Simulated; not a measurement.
Which way does KBr + LiF ⇌ KF + LiBr run?

Plane-wave DFT with scalar-relativistic PAW potentials, cutoff 500 eV, Γ-centred meshes chosen by cell and gap, Gaussian smearing with energies taken to zero width. Every cell was relaxed (cell and atoms) in a run of its own, within the symmetry of its start. Functional: r2SCAN.

Total energies hold large constants for each element; a whole number of eV per atom of each element is taken off below, which cancels in a balanced reaction.

| compound | lowest structure computed | structures tried | V (Å³/atom) | gap on mesh (eV) | E (eV per formula unit, common shift removed) |
| --- | --- | --- | --- | --- | --- |
| KBr | Fm-3m | 1 | 36.08 | 5.07 | -4.3133 |
| LiF | Fm-3m | 1 | 7.94 | 10.33 | -6.3319 |
| KF | Fm-3m | 1 | 18.79 | 6.91 | -6.1917 |
| LiBr | P6_3mc | 2 | 25.03 | 5.64 | -3.4778 |

Work out the reaction energy at 0 K.

ΔE = E(KF) + E(LiBr) − E(KBr) − E(LiF) = 0.976 eV, or 94 kJ per mole of reaction (244 meV/atom). The left side is lower: K takes Br and Li takes F. Pauling's electronegativities (K 0.82, Li 0.98; Br 2.96, F 3.98) would pair K with F, the most ionic bond; the result goes the other way, so matching of sizes, lattice energies or covalent bonding outweigh it. The smaller cation ends with the smaller anion, the pairing that gives the greater sum of ionic lattice energies, which go as 1/(r₊ + r₋). All four are computed as solids; where they are solids at ordinary conditions entropy changes little. A lower structure that wasn't tried would shift the value, and mixed crystals may lie lower than either side. This functional puts LiBr lowest in P6_3mc, which isn't its usual phase at room temperature.

Timing: 4 timed runs behind this (r2SCAN cell relaxation; inputs of 2 to 4 atoms) took 2.5 to 30 s of wall time each, on 1 to 8 threads of various AMD EPYC, Arm Neoverse and Intel Xeon processors. Launch command of the longest: `dft run input.yaml --threads 1 --pin off --max-ram 2560MiB --backend cpu --events-out ev --progress --plain --runs-dir out`. The hosts were shared with other jobs. The program was a development build.
